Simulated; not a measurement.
A crystal relaxed with r2SCAN has space group Pnnm (No. 58) and a = 4.519 Å, b = 5.272 Å, c = 3.286 Å.

| atom | site | x | y | z |
| --- | --- | --- | --- | --- |
| In | 2a | 0.5000 | 0.5000 | 0.5000 |
| Xx | 2c | 0.5000 | 0.0000 | 0.5000 |
| O | 4g | 0.2797 | 0.8693 | 0.5000 |

The r2SCAN gap is direct at Γ: 2.68 eV. HSE06 gives a direct gap of 3.68 eV at Γ. PBE gives a direct gap of 2.10 eV at Γ. Meshes: r2SCAN 6×6×8, HSE06 4×4×4, PBE 6×6×8. r2SCAN's ε∞ is 4.0, 3.9 and 3.9 along x, y and z.

**Question.** Which element is Xx?
A. H
B. F
C. K
D. Na

**Answer.** A. Xx is H: an 8-atom cell of InO2H (Pnnm) from a materials database. Around In lie 6 O at 2.18–2.19 Å; around H lie 2 O at 1.21 Å; around O lie 1 H at 1.21 Å and 3 In at 2.18–2.19 Å.

No spin polarisation and no zero-point or thermal motion.

The runs are scalar-relativistic, without spin-orbit coupling.

The meshes of the hybrids are coarse, so their gaps aren't converged to the digits shown.

Time and hardware: 7 timed runs behind this (inputs of 8 atoms) took 6.4 s to 1.9 min of wall time each (median 30 s), on 4 threads of Arm Neoverse V1. The hosts were shared, so the times are rough. The program was a development build.
